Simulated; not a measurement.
# TlF (P4/nmm): a single-point run

Aim: a sound single-point run of TlF (P4/nmm). The structure is shown as the input types it.

Computed with an electronic-structure code (DFT r2SCAN, scalar-relativistic, plane waves, PAW, unless a step's input says otherwise).

2 further runs of the same task are left out: 1 that didn't finish, 1 set aside as unsound or not needed. Runs told in other sessions of the task aren't counted.

## (1) The system as given

It takes space group P4/nmm (No. 129, tetragonal). The conventional cell has a = 6.984 Å, b = 6.984 Å, c = 11.920 Å, α = 90.00°, β = 90.00°, γ = 90.00°.

As a file:

```xyz
4
Lattice="6.9842 0.0000 0.0000 0.0000 6.9842 0.0000 0.0000 0.0000 11.9202" Properties=species:S:1:pos:R:3 pbc="T T T"
Tl    3.4921    0.0000    2.9946
Tl    0.0000    3.4921    8.9256
F     3.4921    0.0000   10.3358
F     0.0000    3.4921    1.5845
```

## (2) Input and run

The input, input.yaml:

```yaml
crystal:
  lattice:
    - [6.98423606, 0.0, 0.0]
    - [0.0, 6.98423606, 0.0]
    - [0.0, 0.0, 11.92022915]
  atoms:
    - { symbol: Tl, position: [0.5, 0.0, 0.251220643] }
    - { symbol: Tl, position: [0.0, 0.5, 0.748779357] }
    - { symbol: F, position: [0.5, 0.0, 0.8670779651] }
    - { symbol: F, position: [0.0, 0.5, 0.1329220349] }
basis:
  ecutwfc: 500
  ecutrho_ratio: 4
kpoints:
  mp_grid: { grid: [6, 6, 4] }
hamiltonian:
  xc: r2scan
scf:
  occupations: { method: gaussian, width: 0.05 }
  max_iter: 75
output:
  forces: true
  stress: true
```

Launch:

```
$ dft run input.yaml --threads 4 --pin off --max-ram 7168MiB --backend cpu --events-out ev --progress --plain --runs-dir out
```

What happens when this is run?

The run converged and reported no error. Convergence says nothing about whether the input makes sense.

Lengths in bohr were typed where ångström are read, so every distance is 1.89 times too long and the bonds are broken. The shortest distance in the input is 4.58 Å, between atoms 1 (Tl) and 3 (F).

What to do: divide the lengths by 1.8897.

Cost: of two timed runs behind this (inputs of 4 atoms), the shorter took 9.6 s of wall time and the longer 17 s, on 4 threads of Intel Xeon 6975P-C (Granite Rapids). Among them: r2SCAN single point, 9.6 s. The hosts were shared with other jobs. The program was a development build.
